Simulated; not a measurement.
**Bands of CuCl**

```
Cu Cl
1.0
     1.90530    1.10002    3.05433
    -1.90530    1.10002    3.05433
     0.00000   -2.20005    3.05433
Cu Cl
1 1
Direct
  0.01131 0.01131 0.01131
  0.75569 0.75569 0.75569
```

Atom numbers follow the list: Cu1, Cl2.

Structure from Materials Project entry mp-22914 (possibly hypothetical), not relaxed further.

The calculation used an electronic-structure code, DFT, PBE, all-electron LAPW, scalar-relativistic.

Numerical set-up: a Γ-centred 10×10×10 k mesh, Fermi–Dirac smearing of 0.03 eV, basis error target 1 meV/atom, no spin polarisation.

Points in fractions of the reciprocal vectors of this cell: Γ (0, 0, 0), T (0.5, 0.5, 0.5), H2 (0.747, 0.253, 0.5), H0 (0.5, -0.253, 0.253), L (0.5, 0, 0), S0 (0.377, -0.377, 0), S2 (0.623, 0, 0.377), F (0.5, 0, 0.5). The path joins them by straight lines in the order Γ–T–H2–H0–L–Γ–S0–S2–F; legs that retrace an earlier one aren't tabulated. Energies are in eV from the top of the valence band.

Task: Metal or insulator at this level of theory?

Result: An insulator or semiconductor: gap 0.58 eV, direct at Γ.

Task: Tabulate bands 14 to 19, counted from the lowest band of the run, along the path.

Result: 
```json
{"k (1/Å)": "0.00", "point": "Γ", "band 14": "-1.61", "band 15": "-0.07", "band 16": "0.00", "band 17": "0.00", "band 18": "0.58", "band 19": "6.54"}
{"k (1/Å)": "0.21", "point": "", "band 14": "-1.61", "band 15": "-0.33", "band 16": "-0.05", "band 17": "-0.05", "band 18": "1.04", "band 19": "6.55"}
{"k (1/Å)": "0.41", "point": "", "band 14": "-1.62", "band 15": "-0.70", "band 16": "-0.18", "band 17": "-0.18", "band 18": "1.86", "band 19": "6.13"}
{"k (1/Å)": "0.62", "point": "", "band 14": "-1.59", "band 15": "-1.06", "band 16": "-0.35", "band 17": "-0.35", "band 18": "2.51", "band 19": "6.16"}
{"k (1/Å)": "0.82", "point": "", "band 14": "-1.55", "band 15": "-1.33", "band 16": "-0.50", "band 17": "-0.50", "band 18": "2.76", "band 19": "6.66"}
{"k (1/Å)": "1.03", "point": "T", "band 14": "-1.52", "band 15": "-1.42", "band 16": "-0.57", "band 17": "-0.57", "band 18": "2.80", "band 19": "6.93"}
{"k (1/Å)": "1.19", "point": "", "band 14": "-1.53", "band 15": "-1.42", "band 16": "-0.66", "band 17": "-0.60", "band 18": "3.07", "band 19": "6.36"}
{"k (1/Å)": "1.35", "point": "", "band 14": "-1.55", "band 15": "-1.40", "band 16": "-0.87", "band 17": "-0.68", "band 18": "3.71", "band 19": "5.76"}
{"k (1/Å)": "1.52", "point": "", "band 14": "-1.58", "band 15": "-1.38", "band 16": "-1.07", "band 17": "-0.77", "band 18": "4.46", "band 19": "5.32"}
{"k (1/Å)": "1.68", "point": "", "band 14": "-1.65", "band 15": "-1.40", "band 16": "-1.18", "band 17": "-0.84", "band 18": "4.99", "band 19": "5.17"}
{"k (1/Å)": "1.84", "point": "H2", "band 14": "-1.70", "band 15": "-1.42", "band 16": "-1.21", "band 17": "-0.86", "band 18": "5.00", "band 19": "5.34"}
{"k (1/Å)": "2.01", "point": "", "band 14": "-1.66", "band 15": "-1.42", "band 16": "-1.19", "band 17": "-0.88", "band 18": "4.78", "band 19": "5.19"}
{"k (1/Å)": "2.18", "point": "", "band 14": "-1.56", "band 15": "-1.45", "band 16": "-1.14", "band 17": "-0.94", "band 18": "4.33", "band 19": "5.10"}
{"k (1/Å)": "2.35", "point": "", "band 14": "-1.56", "band 15": "-1.45", "band 16": "-1.14", "band 17": "-0.94", "band 18": "4.33", "band 19": "5.10"}
{"k (1/Å)": "2.52", "point": "", "band 14": "-1.66", "band 15": "-1.42", "band 16": "-1.19", "band 17": "-0.88", "band 18": "4.78", "band 19": "5.19"}
{"k (1/Å)": "2.69", "point": "H0", "band 14": "-1.70", "band 15": "-1.42", "band 16": "-1.21", "band 17": "-0.86", "band 18": "5.00", "band 19": "5.34"}
{"k (1/Å)": "2.85", "point": "", "band 14": "-1.68", "band 15": "-1.41", "band 16": "-1.19", "band 17": "-0.84", "band 18": "5.11", "band 19": "5.19"}
{"k (1/Å)": "3.02", "point": "", "band 14": "-1.61", "band 15": "-1.41", "band 16": "-1.10", "band 17": "-0.78", "band 18": "4.64", "band 19": "5.40"}
{"k (1/Å)": "3.19", "point": "", "band 14": "-1.56", "band 15": "-1.43", "band 16": "-0.94", "band 17": "-0.70", "band 18": "3.89", "band 19": "5.87"}
{"k (1/Å)": "3.36", "point": "", "band 14": "-1.53", "band 15": "-1.46", "band 16": "-0.76", "band 17": "-0.63", "band 18": "3.23", "band 19": "6.45"}
{"k (1/Å)": "3.52", "point": "L", "band 14": "-1.52", "band 15": "-1.48", "band 16": "-0.68", "band 17": "-0.60", "band 18": "2.96", "band 19": "6.87"}
{"k (1/Å)": "3.72", "point": "", "band 14": "-1.54", "band 15": "-1.39", "band 16": "-0.60", "band 17": "-0.53", "band 18": "2.89", "band 19": "6.58"}
{"k (1/Å)": "3.93", "point": "", "band 14": "-1.59", "band 15": "-1.11", "band 16": "-0.42", "band 17": "-0.38", "band 18": "2.58", "band 19": "6.11"}
{"k (1/Å)": "4.13", "point": "", "band 14": "-1.62", "band 15": "-0.72", "band 16": "-0.22", "band 17": "-0.22", "band 18": "1.89", "band 19": "6.05"}
{"k (1/Å)": "4.33", "point": "", "band 14": "-1.61", "band 15": "-0.31", "band 16": "-0.10", "band 17": "-0.06", "band 18": "1.07", "band 19": "6.35"}
{"k (1/Å)": "4.53", "point": "Γ", "band 14": "-1.61", "band 15": "-0.07", "band 16": "0.00", "band 17": "0.00", "band 18": "0.58", "band 19": "6.54"}
{"k (1/Å)": "4.78", "point": "", "band 14": "-1.60", "band 15": "-0.36", "band 16": "-0.21", "band 17": "-0.08", "band 18": "1.27", "band 19": "6.24"}
{"k (1/Å)": "5.03", "point": "", "band 14": "-1.58", "band 15": "-0.80", "band 16": "-0.62", "band 17": "-0.20", "band 18": "2.47", "band 19": "5.93"}
{"k (1/Å)": "5.28", "point": "", "band 14": "-1.57", "band 15": "-1.23", "band 16": "-0.96", "band 17": "-0.42", "band 18": "3.72", "band 19": "6.07"}
{"k (1/Å)": "5.53", "point": "", "band 14": "-1.61", "band 15": "-1.31", "band 16": "-1.16", "band 17": "-0.70", "band 18": "4.53", "band 19": "5.47"}
{"k (1/Å)": "5.78", "point": "S0", "band 14": "-1.53", "band 15": "-1.46", "band 16": "-1.12", "band 17": "-0.96", "band 18": "4.26", "band 19": "5.09"}
{"k (1/Å)": "5.92", "point": "", "band 14": "-1.58", "band 15": "-1.43", "band 16": "-1.15", "band 17": "-0.89", "band 18": "4.51", "band 19": "5.18"}
{"k (1/Å)": "6.07", "point": "", "band 14": "-1.65", "band 15": "-1.41", "band 16": "-1.18", "band 17": "-0.83", "band 18": "4.94", "band 19": "5.22"}
{"k (1/Å)": "6.21", "point": "", "band 14": "-1.65", "band 15": "-1.41", "band 16": "-1.18", "band 17": "-0.83", "band 18": "4.94", "band 19": "5.22"}
{"k (1/Å)": "6.36", "point": "", "band 14": "-1.58", "band 15": "-1.43", "band 16": "-1.15", "band 17": "-0.89", "band 18": "4.51", "band 19": "5.18"}
{"k (1/Å)": "6.51", "point": "S2", "band 14": "-1.53", "band 15": "-1.46", "band 16": "-1.12", "band 17": "-0.96", "band 18": "4.26", "band 19": "5.09"}
{"k (1/Å)": "6.59", "point": "", "band 14": "-1.52", "band 15": "-1.48", "band 16": "-1.11", "band 17": "-1.03", "band 18": "4.04", "band 19": "4.90"}
{"k (1/Å)": "6.67", "point": "", "band 14": "-1.54", "band 15": "-1.46", "band 16": "-1.13", "band 17": "-1.09", "band 18": "3.81", "band 19": "4.72"}
{"k (1/Å)": "6.75", "point": "", "band 14": "-1.54", "band 15": "-1.43", "band 16": "-1.16", "band 17": "-1.14", "band 18": "3.58", "band 19": "4.59"}
{"k (1/Å)": "6.83", "point": "", "band 14": "-1.51", "band 15": "-1.41", "band 16": "-1.19", "band 17": "-1.17", "band 18": "3.42", "band 19": "4.51"}
{"k (1/Å)": "6.91", "point": "F", "band 14": "-1.49", "band 15": "-1.41", "band 16": "-1.20", "band 17": "-1.19", "band 18": "3.37", "band 19": "4.48"}
```

Kohn–Sham gaps of semilocal functionals usually fall short of measured ones.

Cost: the run behind this (2 atoms in its input) took 31 s on one thread (processor not recorded). The program was a development build.
